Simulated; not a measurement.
**How much does the functional matter for the cell of ZrIr3?**

The starting cell is an entry of the Crystallography Open Database (1980):

```xyz
4
Lattice="3.9400 0.0000 0.0000 0.0000 3.9400 0.0000 0.0000 0.0000 3.9400" Properties=species:S:1:pos:R:3 pbc="T T T"
Zr    0.0000    0.0000    0.0000
Ir    0.0000    1.9700    1.9700
Ir    1.9700    0.0000    1.9700
Ir    1.9700    1.9700    0.0000
```

Atoms and cell were relaxed at zero pressure with plane-wave PAW DFT (one set of PAW datasets, made under PBE, for all functionals; 420 eV; 8×8×8 Γ-centred mesh, fermi-dirac occupations of width 0.100 eV; no spin polarisation, no spin-orbit coupling, no dispersion correction), keeping the symmetry (Pm-3m, No. 221).

How do the functionals compare with each other and with the entry?

The relaxed conventional cells:

| functional | a (Å) | volume (Å³/atom) | formation energy (eV/atom) |
| --- | --- | --- | --- |
| LDA | 3.911 | 14.96 | -0.754 |
| PBEsol | 3.934 | 15.22 | -0.736 |
| PBE | 3.977 | 15.73 | -0.735 |
| the entry | 3.940 | 15.29 | – |

LDA gives the smallest volume and PBE the largest, 5.2 % more, the usual order, since LDA overbinds and PBE's gradient terms loosen the lattice. Against the entry's volume: LDA -2.2 %, PBEsol -0.5 %, PBE +2.9 %; PBEsol comes nearest. The formation energies span 0.02 eV an atom, lowest under LDA.

Caveats: each relaxation keeps the start's symmetry, so a distorted cell may lie lower; computed cells are at 0 K with fixed nuclei, while the entry holds thermal expansion, often some tenths of a per cent in volume and more in soft crystals; no spin-orbit coupling, which moves formation energies of heavy elements; formation energies are at zero smearing against the elements' usual phases under the same functional, gases as free molecules, uncorrected.

Time and hardware: 4 timed runs behind this (inputs of 4 atoms) needed 8.1 to 14 s of wall time each, on 2 threads of Arm Neoverse V2. Launch command: `dft run input.yaml --threads 2 --pin off --max-ram 5632MiB --backend cpu --events-out ev --progress --plain --runs-dir out`. The hosts were shared with other jobs. The program was a development build.
